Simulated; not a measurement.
Here is a calculation.

Contents of input.yaml:

```yaml
crystal:
  lattice:
    - [0.0, 2.75, 2.75]
    - [2.75, 0.0, 2.75]
    - [2.75, 2.75, 0.0]
  atoms:
    - { symbol: Ba, position: [0.0, 0.0, 0.0] }
    - { symbol: O, position: [0.5, 0.5, 0.5] }
hamiltonian:
  xc: pbe
  pseudopotentials: { kind: paw }
kpoints:
  mp_grid: { grid: [8, 8, 8] }
scf:
  occupations: { method: gaussian, width: 0.018 }
output:
  forces: true
  stress: true
  eigenvalues: true
```

Potentials or basis: built-in PAW.

Run with:

```sh
$ dft run input.yaml --threads 2 --pin off --max-ram 5632MiB --backend cpu --events-out ev --progress --plain --runs-dir out
```

Predict the band gap on the k mesh.

1.97 eV, direct.

What does it give for the pressure?

3.0 GPa.

Caveat: spin-orbit coupling is left out, which moves the levels of the heavy elements. PBE gaps usually lie below the measured ones, often by a third to a half.

Timing: the PBE single point behind this (2 atoms in its input) took 0.42 s of wall time on 2 threads of Intel Xeon 6975P-C (Granite Rapids), with a peak memory of 0.36 GiB. The host was shared, so the time is rough. The program was a development build.
